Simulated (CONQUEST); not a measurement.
# KBr under changes of volume

One of the cells (35.937 Å³/atom); the others are scaled copies at fixed shape and fractional positions:

```xyz
4
Lattice="4.6669 0.0000 0.0000 0.0000 4.6669 0.0000 0.0000 0.0000 6.6000" Properties=species:S:1:pos:R:3 pbc="T T T"
Br    0.0000    0.0000    3.3000
Br    2.3335    2.3335    0.0000
K     0.0000    0.0000    0.0000
K     2.3335    2.3335    3.3000
```

```yaml
Program: CONQUEST 1.3
Functional: PBE
Potentials_or_basis: PseudoDojo NC PBE, SZP, grid of 48 × 48 × 64 points
k_mesh: 6 × 6 × 4
Occupations: fermi-dirac, width 0.05 eV
Spin: no spin polarisation
```

```tsv
volume (Å³/atom)	energy over the lowest point (meV/atom)	pressure (GPa)	gap on the mesh (eV)
33.781	19.84	1.9	4.92
34.500	12.48	1.4	4.84
35.218	?	?	?
35.937	3.55	0.6	4.69
36.656	1.18	0.4	4.62
37.374	0.00	0.1	4.55
38.093	0.71	-0.4	4.48
```

Problem. What does the run at 35.218 Å³/atom give?

Solution. Energy over the lowest point 7.02 meV/atom; pressure 1.0 GPa; gap on the mesh 4.76 eV.

Worked out: A Birch-Murnaghan fit of order 3 (a polynomial in V^(-2/3)) to the other rows has its minimum at 37.51 Å³/atom with B0 = V·E''(V) = 14.8 GPa and B' = 2.9. It gives 7.21 meV/atom at 35.218 Å³/atom, against the run's 7.02, and -dE/dV = 1.0 GPa, against 1.0. A straight line through the other rows of the gap, of slope -3.65 eV per unit of ln V, gives 4.77 eV, against the run's 4.76.

Energies are extrapolated to zero smearing.

Caveats: the atomic basis is small; the basis of atomic orbitals isn't converged, which shifts pressures, moduli and gaps; the run breaks the cell's symmetry a little (some runs).

A mesh can miss the band edges. Spin-orbit coupling on Br is left out.

Cost: 7 timed runs behind this (PBE equation of state) needed 90 s to 2.1 min of wall time each (median 1.7 min), on one thread of Intel Xeon Platinum 8259CL (Skylake/Cascade Lake). Launch command: `OMP_NUM_THREADS=1 Conquest`. The hosts were shared with other jobs.
